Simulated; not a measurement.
The system is BaTaO3.

```
Ta Ba O
1.0
     4.13085    0.00000    0.00000
     0.00000    4.13085    0.00000
     0.00000    0.00000    4.13085
Ta Ba O
1 1 3
Direct
  0.50000 0.50000 0.50000
  0.00000 0.00000 0.00000
  0.50000 0.50000 0.00000
  0.50000 0.00000 0.50000
  0.00000 0.50000 0.50000
```

The cell comes from a database or a generator and needn't be the stable form of this composition.

```yaml
Program: an electronic-structure code
Task: single point
Functional: PBE
Potentials_or_basis: built-in PAW
Cutoff: "420 eV (not typed: the program's choice for these potentials)"
k_mesh: 7 × 7 × 7
Occupations: fermi-dirac, width 0.05 eV
Spin: no spin polarisation
```

On this cell: pressure -1.8 GPa; largest force zero by symmetry; band gap on the k mesh none (metal or under the smearing width).

The same run follows on a disturbed copy (atoms moved at random, drawn with an rms of 0.05 Å):

```xyz
5
Lattice="4.1308 0.0000 0.0000 0.0000 4.1308 0.0000 0.0000 0.0000 4.1308" Properties=species:S:1:pos:R:3 pbc="T T T"
Ta    2.0392    2.0410    2.0503
Ba   -0.0101    0.0738   -0.0062
O     2.1050    2.0717   -0.0041
O     2.0198   -0.0104    2.0702
O    -0.0172    2.0476    2.0269
```

Question: What does the disturbed cell give?

Answer: The energy (extrapolated to zero smearing) moves by +7.9 meV/atom; pressure -1.6 GPa; largest force 0.618 eV/Å; band gap on the k mesh none (metal or under the smearing width).

Forces on the atoms (eV/Å):
```
Ta   0.306  0.527  0.099
Ba  -0.042 -0.364 -0.033
O   -0.407 -0.136 -0.158
O    0.137 -0.045 -0.093
O    0.007  0.017  0.185
```

Stress tensor (GPa, compression positive):
```
-1.60 -0.08  0.05
-0.08 -1.64  0.06
 0.05  0.06 -1.54
```

Caveats: an odd number of electrons without spin polarisation forces a metal; a magnetic or distorted state may lie lower.

Time and hardware: of two timed runs behind this (PBE single point; inputs of 5 atoms), the shorter took 1 s of wall time and the longer 9.4 s, on 2 threads of AMD EPYC 9B14 (Zen 4). Launch command: `dft run input.yaml --threads 2 --pin off --max-ram 5120MiB --backend cpu --events-out ev --progress --plain --runs-dir out`. The hosts were shared with other jobs. The program was a development build.
